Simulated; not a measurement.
A 7-atom cell of CdIn2Te4 started from a crystallographic database, relaxed with r2SCAN. It is tetragonal, I-4 (No. 82); conventional cell a = 6.358 Å, c = 12.583 Å, 36.33 Å³ an atom. Cd is surrounded by 4 Te at 2.85 Å; In is surrounded by 4 Te at 2.82 Å; Te is surrounded by 2 In at 2.82 Å and 1 Cd at 2.85 Å.

```cif
data_structure
_symmetry_space_group_name_H-M 'P 1'
_symmetry_Int_Tables_number 1
_cell_length_a 7.7326
_cell_length_b 7.7326
_cell_length_c 7.7326
_cell_angle_alpha 131.453
_cell_angle_beta 131.453
_cell_angle_gamma 71.094
_cell_volume 254.30
loop_
_atom_site_label
_atom_site_type_symbol
_atom_site_fract_x
_atom_site_fract_y
_atom_site_fract_z
_atom_site_occupancy
Cd1 Cd 0.00000 0.00000 0.00000 1
In1 In 0.50000 0.50000 0.00000 1
In2 In 0.75000 0.25000 0.50000 1
Te1 Te 0.36806 0.40913 0.50484 1
Te2 Te 0.59087 0.09570 0.95893 1
Te3 Te 0.90430 0.86322 0.49516 1
Te4 Te 0.13678 0.63194 0.04107 1
```

The questions ask for values computed with a plane-wave code on this geometry. (Simulation; no magnetic order is allowed.)

Given (6×6×6 mesh): The PBE gap is direct at Γ: 0.93 eV.

Task: Estimate the gap with PBE+SOC on 6×6×6.

Result: PBE+SOC gives a direct gap of 0.66 eV at Γ. The gap differs by -0.27 eV from PBE's.

Task: What does HSE06 give for the gap (4×4×4 mesh)?

Result: HSE06 gives a direct gap of 1.66 eV at Γ. The gap differs by +0.73 eV from PBE's.

Task: Order these levels by the gap that they give, smallest first.
A. r2SCAN
B. PBE
C. HSE06
D. PBE0

Result: B (0.93 eV), A (1.35 eV), C (1.66 eV), D (2.25 eV).

Task: What do these levels agree on?

Result: r2SCAN covers 58 % of the step from PBE to HSE06. For gaps to 0.1 eV, spin-orbit coupling (up to 0.27 eV here) has to be included. All these functionals give a gap of the same kind, direct.

Only the levels marked +SOC include spin-orbit coupling.

Cost: 7 timed runs behind this (inputs of 7 atoms) took 32 s to 4.4 min of wall time each (median 2.3 min), on 2 threads of AMD EPYC 7R13 (Zen 3), plus one NVIDIA H100 GPU for 3 of the runs. Among them: PBE band structure, 65 s on 2 threads; r2SCAN single point, 67 s on 2 threads; PBE relaxation, 2.3 min on 2 threads; HSE06 single point, 3.3 min on one NVIDIA H100 GPU, with 2 threads; r2SCAN relaxation, 3.5 min on 2 threads; PBE0 single point, 4.4 min on one NVIDIA H100 GPU, with 2 threads. This isn't a like-for-like benchmark. The hosts were shared with other jobs. The program was a development build.
